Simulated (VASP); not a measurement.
# W8S15 (a cell with a defect) in VASP: further runs

One crystal, W8S15 (a cell with a defect), is run at these levels: PBEsol; tasks: single point, relaxation of the atoms.

Everything below comes from runs of VASP 6.6.1. Logs are shortened: lines on timing, memory, paths and dates and some standing lists are left out, and cuts for length are marked.

## 1. Starting point

The cell holds a defect, 23 atoms: a = 6.306 Å, b = 6.306 Å, c = 12.323 Å, α = 90.00°, β = 90.00°, γ = 120.00°.

## 2. Single point, PBEsol, collinear spin, ferromagnetic start

Contents of INCAR:

```
SYSTEM = W8S15
PREC     = Accurate       ! precision mode
ENCUT    = 350            ! plane-wave cutoff, eV
EDIFF    = 1E-5           ! SCF threshold, eV
ISMEAR   = 0              ! smearing method
SIGMA    = 0.03           ! smearing width, eV
LREAL    = Auto         
LASPH    = .True.         ! aspherical terms in the spheres
NELM     = 120            ! most SCF steps
ALGO     = Normal         ! electronic algorithm
ISIF     = 2              ! what is computed and relaxed
LWAVE    = .False.        ! write WAVECAR
LCHARG   = .False.        ! write CHGCAR
ISPIN    = 2              ! spin polarisation
MAGMOM   = 0 0 0 0 1 1 1 0 0 0 0 0 0 0 0 0 0 0 0 0 0 0 0 ! initial moments
LORBIT   = 11             ! projections on sites
NUPDOWN  = 3              ! fixed moment
LMAXMIX  = 4              ! l up to which the mixer works
GGA      = PS             ! functional
NELECT   = 203.0
```

Contents of KPOINTS:

```
Automatic mesh
0
Gamma
  3 3 2
  0 0 0
```

Contents of POSCAR:

```
W8S15
1.0
    6.3064000000      0.0000000000      0.0000000000
   -3.1532000000      5.4615026064      0.0000000000
    0.0000000000      0.0000000000     12.3230000000
W S
8 15
Direct
    0.1666666667      0.3333333333      0.2500000000
    0.1666666667      0.8333333333      0.2500000000
    0.6666666667      0.3333333333      0.2500000000
    0.6666666667      0.8333333333      0.2500000000
    0.3333333333      0.1666666667      0.7500000000
    0.3333333333      0.6666666667      0.7500000000
    0.8333333333      0.1666666667      0.7500000000
    0.8333333333      0.6666666667      0.7500000000
    0.1666666667      0.8333333333      0.6225000000
    0.6666666667      0.3333333333      0.6225000000
    0.6666666667      0.8333333333      0.6225000000
    0.3333333333      0.1666666667      0.1225000000
    0.3333333333      0.6666666667      0.1225000000
    0.8333333333      0.1666666667      0.1225000000
    0.8333333333      0.6666666667      0.1225000000
    0.1666666667      0.3333333333      0.8775000000
    0.1666666667      0.8333333333      0.8775000000
    0.6666666667      0.3333333333      0.8775000000
    0.6666666667      0.8333333333      0.8775000000
    0.3333333333      0.1666666667      0.3775000000
    0.3333333333      0.6666666667      0.3775000000
    0.8333333333      0.1666666667      0.3775000000
    0.8333333333      0.6666666667      0.3775000000
```

Potentials or basis: VASP PAW PBE potentials, release 64 (W_sv, S).

The run is started by

```
$ cat potpaw_PBE.64/W_sv/POTCAR potpaw_PBE.64/S/POTCAR > POTCAR
$ mpirun -np 1 vasp_std > vasp.out
```

OUTCAR:

```text
SYSTEM = W8S15
   PREC = Accurate
   ENCUT = 350
   EDIFF = 1E-5
   ISMEAR = 0
   LREAL = Auto
   LASPH = .True.
   NELM = 120
   ISIF = 2
   ISPIN = 2
   LORBIT = 11
   NUPDOWN = 3
   GGA = PS
   NELECT = 203.0

 ion  position               nearest neighbor table
   1  0.167  0.333  0.250-  12 2.40  20 2.40  13 2.40  21 2.40  14 2.40  22 2.40   2 3.15   4 3.15
                             2 3.15   4 3.15   3 3.15   3 3.15
   2  0.167  0.833  0.250-  13 2.40  21 2.40  20 2.40  12 2.40  15 2.40  23 2.40   1 3.15   3 3.15
                             1 3.15   3 3.15   4 3.15   4 3.15
   3  0.667  0.333  0.250-  14 2.40  22 2.40  15 2.40  23 2.40  12 2.40  20 2.40   2 3.15   4 3.15
                             4 3.15   2 3.15   1 3.15   1 3.15
   4  0.667  0.833  0.250-  15 2.40  23 2.40  22 2.40  14 2.40  13 2.40  21 2.40   1 3.15   3 3.15
                             3 3.15   1 3.15   2 3.15   2 3.15
   5  0.333  0.167  0.750-  16 2.40   9 2.40  17 2.40  10 2.40  18 2.40   8 3.15   6 3.15   6 3.15
                             8 3.15   7 3.15   7 3.15
   6  0.333  0.667  0.750-   9 2.40  17 2.40  16 2.40  11 2.40  19 2.40   7 3.15   5 3.15   5 3.15
                             7 3.15   8 3.15   8 3.15
   7  0.833  0.167  0.750-  10 2.40  18 2.40  11 2.40  19 2.40  16 2.40   8 3.15   6 3.15   8 3.15
                             6 3.15   5 3.15   5 3.15
   8  0.833  0.667  0.750-  11 2.40  19 2.40  18 2.40  10 2.40   9 2.40  17 2.40   5 3.15   7 3.15
                             7 3.15   5 3.15   6 3.15   6 3.15
   9  0.167  0.833  0.623-   6 2.40   5 2.40   8 2.40
  10  0.667  0.333  0.623-   7 2.40   8 2.40   5 2.40
  11  0.667  0.833  0.623-   8 2.40   7 2.40   6 2.40
  12  0.333  0.167  0.123-   1 2.40   2 2.40   3 2.40
  13  0.333  0.667  0.123-   2 2.40   1 2.40   4 2.40
  14  0.833  0.167  0.123-   3 2.40   4 2.40   1 2.40
  15  0.833  0.667  0.123-   4 2.40   3 2.40   2 2.40
  16  0.167  0.333  0.877-   5 2.40   6 2.40   7 2.40
  17  0.167  0.833  0.877-   6 2.40   5 2.40   8 2.40
  18  0.667  0.333  0.877-   7 2.40   8 2.40   5 2.40
  19  0.667  0.833  0.877-   8 2.40   7 2.40   6 2.40
  20  0.333  0.167  0.377-   1 2.40   2 2.40   3 2.40
  21  0.333  0.667  0.377-   2 2.40   1 2.40   4 2.40
  22  0.833  0.167  0.377-   3 2.40   4 2.40   1 2.40
  23  0.833  0.667  0.377-   4 2.40   3 2.40   2 2.40

  LATTYP: Found a hexagonal cell.
 ALAT       =     6.3064000000
 C/A-ratio  =     1.9540466827

  Lattice vectors:

 A1 = (   6.3064000000,   0.0000000000,   0.0000000000)
 A2 = (  -3.1532000000,   5.4615026064,   0.0000000000)
 A3 = (   0.0000000000,   0.0000000000,  12.3230000000)

Analysis of symmetry for initial positions (statically):
=====================================================================
 Subroutine PRICEL returns:
 Original cell was already a primitive cell.

 Routine SETGRP: Setting up the symmetry group for a
 hexagonal supercell.

 Subroutine GETGRP returns: Found  6 space group operations
 (whereof  2 operations were pure point group operations)
 out of a pool of 24 trial point group operations.

The static configuration has the point symmetry C_1h.
 The point group associated with its full space group is C_3v.

Analysis of symmetry for dynamics (positions and initial velocities):
=====================================================================
 Subroutine PRICEL returns:
 Original cell was already a primitive cell.

 Routine SETGRP: Setting up the symmetry group for a
 hexagonal supercell.

 Subroutine GETGRP returns: Found  6 space group operations
 (whereof  2 operations were pure point group operations)
 out of a pool of 24 trial point group operations.

The dynamic configuration has the point symmetry C_1h.
 The point group associated with its full space group is C_3v.

Analysis of structural, dynamic, and magnetic symmetry:
=====================================================================
 Subroutine PRICEL returns:
 Original cell was already a primitive cell.

 Routine SETGRP: Setting up the symmetry group for a
 hexagonal supercell.

 Subroutine GETGRP returns: Found  6 space group operations
 (whereof  2 operations were pure point group operations)
 out of a pool of 24 trial point group operations.

The overall configuration has the point symmetry C_1h.
 The point group associated with its full space group is C_3v.

 Subroutine INISYM returns: Found  6 space group operations
 (whereof  2 operations are pure point group operations),
 and found     1 'primitive' translations

[... 111 lines left out ...]
   ISPIN  =      2    spin polarized calculation?
   LNONCOLLINEAR =      F non collinear calculations
   LSORBIT =      F    spin-orbit coupling
   LASPH  =      T    aspherical Exc in radial PAW
   ENCUT  =  350.0 eV  25.72 Ry    5.07 a.u.   9.62  9.62 18.80*2*pi/ulx,y,z
   NELM   =    120;   NELMIN=  2; NELMDL= -5     # of ELM steps
   EDIFF  = 0.1E-04   stopping-criterion for ELM
   LREAL  =      T    real-space projection
   EDIFFG = 0.1E-03   stopping-criterion for IOM
   NSW    =      0    number of steps for IOM
   IBRION =     -1    ionic relax: 0-MD 1-quasi-New 2-CG
   NFREE  =      0    steps in history (QN), initial steepest desc. (CG)
   ISIF   =      2    stress and relaxation
   ISYM   =      2    0-nonsym 1-usesym 2-fastsym
   POTIM  = 0.5000    time-step for ionic-motion
   TEBEG  =    0.0;   TEEND  =   0.0 temperature during run
   PSTRESS=    0.0 pullay stress
   NELECT =     203.0000    total number of electrons
   NUPDOWN=       3.0000    fix difference up-down
   EMIN   =  10.00;   EMAX   =-10.00  energy-range for DOS
   EFERMI =   0.00;   METHOD = LEGACY
   ISMEAR =     0;   SIGMA  =   0.03  broadening in eV -4-tet -1-fermi 0-gaus
   EFERMI_NEDOS =   21; number of points for ismear=-14 and -15
   IALGO  =     38    algorithm
   IMIX   =      4    mixing-type and parameters
     AMIX     =   0.40;   BMIX     =  1.00
     AMIX_MAG =   1.60;   BMIX_MAG =  1.00
  volume/ion in A,a.u.               =      18.45       124.53
  Fermi-wavevector in a.u.,A,eV,Ry     =   1.280276  2.419370 22.301386  1.639106
  Thomas-Fermi vector in A             =   2.412713
   LORBIT       =     11    0 simple, 1 ext, 2 COOP (PROOUT), +10 PAW based schemes
   GGA     = PS    functional components
   LHFCALC =     F    Hartree Fock is set to
   AEXX    =    0.0000 exact exchange contribution
   IVDW    =     0    specifies the selected vdW correction
   LEPSILON=     F    determine dielectric tensor
   LRPA    =     F    only Hartree local field effects (RPA)
 spin polarized calculation
 Gauss-broadening in eV      SIGMA  =   0.03
  energy-cutoff  :      350.00
  volume of cell :      424.43
 maximum number of plane-waves:      6374
 NGX is ok and might be reduce to    40
   NGX = 19   NGY = 19   NGZ = 37

 number of electron     203.0000003 magnetization       3.0000000

 Free energy of the ion-electron system (eV)
  ---------------------------------------------------
  ext. energy  EPLUGINS =         0.00000000
  ---------------------------------------------------
  free energy    TOTEN  =      -185.58858993 eV

  energy without entropy =     -185.58221666  energy(sigma->0) =     -185.58540330

 E-fermi :   6.7437     XC(G=0): -10.9434

 val. band max:        7.9948103870   @ k =   0.3333   0.3333   0.5000
 cond. band min:       6.7559576840   @ k =   0.3333   0.3333   0.0000
 fundamental gap:     -1.2388527030
 Fermi energy:         7.9948768258

 spin component 1

 k-point     1 :       0.0000    0.0000    0.0000
  band No.  band energies     occupation
      1     -67.7916      1.00000
      2     -67.7747      1.00000
      3     -67.7747      1.00000
      4     -67.7579      1.00000
      5     -67.3105      1.00000
      6     -67.1218      1.00000
[... 685 lines left out ...]
    112       8.9808      0.00000
    113       8.9814      0.00000
 Fermi energy:         6.7436574238

 spin component 2

 k-point     1 :       0.0000    0.0000    0.0000
  band No.  band energies     occupation
      1     -67.7686      1.00000
      2     -67.7522      1.00000
      3     -67.7522      1.00000
      4     -67.7261      1.00000
      5     -67.3102      1.00000
      6     -66.8768      1.00000
[... 685 lines left out ...]
    112       9.0337      0.00000
    113       9.0344      0.00000
 [bands above 113 left out]

------------------------ aborting loop because EDIFF is reached ----------------------------------------

  FORCE on cell =-STRESS in cart. coord.  units (eV):
  Direction    XX          YY          ZZ          XY          YZ          ZX
  --------------------------------------------------------------------------------------
  -------------------------------------------------------------------------------------
  Total        5.5515935      5.5515935      9.6126399      0.0000000      0.0000000     -0.0000000
  in kB       20.9564701     20.9564701     36.2863387      0.0000000      0.0000000     -0.0000000
  external PRESSURE =      26.0664263 kB  Pullay stress =       0.0000000 kB

 VOLUME and BASIS-vectors are now :
 -----------------------------------------------------------------------------
  energy-cutoff  :      350.00
  volume of cell :      424.43
      direct lattice vectors                 reciprocal lattice vectors
     6.306400000  0.000000000  0.000000000     0.158569073  0.091549897  0.000000000
    -3.153200000  5.461502606  0.000000000     0.000000000  0.183099794  0.000000000
     0.000000000  0.000000000 12.323000000     0.000000000  0.000000000  0.081149071

 POSITION                                       TOTAL-FORCE (eV/Angst)
 -----------------------------------------------------------------------------------
      0.00000      1.82050      3.08075         0.000000      0.000000     -0.087166
     -1.57660      4.55125      3.08075        -0.005555     -0.003207     -0.005542
      3.15320      1.82050      3.08075         0.000000      0.006415     -0.005542
      1.57660      4.55125      3.08075         0.005555     -0.003207     -0.005542
      1.57660      0.91025      9.24225        -0.098193      0.056692      0.446415
     -0.00000      3.64100      9.24225         0.000000     -0.113383      0.446415
[... 15 lines left out ...]
      4.72980      0.91025      4.65193        -0.026614     -0.015366     -0.087317
      3.15320      3.64100      4.65193        -0.000000      0.000000     -0.062909
 -----------------------------------------------------------------------------------
    total drift:                               -0.000000     -0.000001     -0.003028

  FREE ENERGIE OF THE ION-ELECTRON SYSTEM (eV)
  ---------------------------------------------------
  free  energy   TOTEN  =      -185.5885899340 eV

  energy  without entropy=     -185.5822166634  energy(sigma->0) =     -185.58540330

 total charge

# of ion       s       p       d       tot
------------------------------------------
    1        2.326   6.335   3.439  12.099
    2        2.326   6.335   3.436  12.097
    3        2.326   6.335   3.436  12.097
    4        2.326   6.335   3.436  12.097
    5        2.315   6.293   3.426  12.034
    6        2.315   6.293   3.426  12.034
[... 15 lines left out ...]
   22        1.355   2.354   0.000   3.709
   23        1.355   2.351   0.000   3.706
--------------------------------------------------
tot         38.857  85.875  27.446 152.178

 magnetization (x)

# of ion       s       p       d       tot
------------------------------------------
    1        0.003   0.001   0.065   0.068
    2        0.003   0.000   0.045   0.048
    3        0.003   0.000   0.045   0.048
    4        0.003   0.000   0.045   0.048
    5        0.015   0.023   0.509   0.547
    6        0.015   0.023   0.509   0.547
[... 15 lines left out ...]
   22        0.001   0.003   0.000   0.004
   23        0.002   0.004   0.000   0.006
--------------------------------------------------
tot          0.074   0.263   1.725   2.061
```

It took 10 min on 1 thread of Intel Xeon Platinum 8488C (Sapphire Rapids), shared host; peak memory 0.55 GiB.

Results:

```
Free energy                                           : -185.5886 eV
Largest force                                         : 0.684 eV/Å
Net moment                                            : 3.00 μB per cell
Site moments                                          : W +0.07, +0.05, +0.55, -0.00; S +0.03, +0.01, +0.00, +0.02 μB
Valence electrons inside the program's atomic spheres : W 12.10, 12.03, 12.08; S 3.71, 3.70
```

Forces on the atoms (eV/Å):
```
W    0.000  0.000 -0.087
W   -0.006 -0.003 -0.006
W    0.000  0.006 -0.006
W    0.006 -0.003 -0.006
W   -0.098  0.057  0.446
W    0.000 -0.113  0.446
W    0.098  0.057  0.446
W    0.000  0.000  0.059
S    0.013  0.008  0.005
S    0.000 -0.015  0.005
S   -0.013  0.008  0.005
S    0.016 -0.009  0.097
S    0.000  0.018  0.097
S   -0.016 -0.009  0.097
S    0.000  0.000  0.115
S    0.000  0.000 -0.684
S    0.111  0.064 -0.235
S    0.000 -0.128 -0.235
S   -0.111  0.064 -0.235
S    0.027 -0.015 -0.087
S    0.000  0.031 -0.087
S   -0.027 -0.015 -0.087
S    0.000  0.000 -0.063
```

Caveat: the k mesh is coarse (spacing up to 0.38 Å⁻¹), so the values aren't converged; the cell is charged against a uniform background, so pressure and absolute levels hang on convention; the PAW data sets were made with another functional, which shifts forces and pressure a little; the total moment is fixed, so each spin has its own Fermi level.

[end of part 1 of 2]
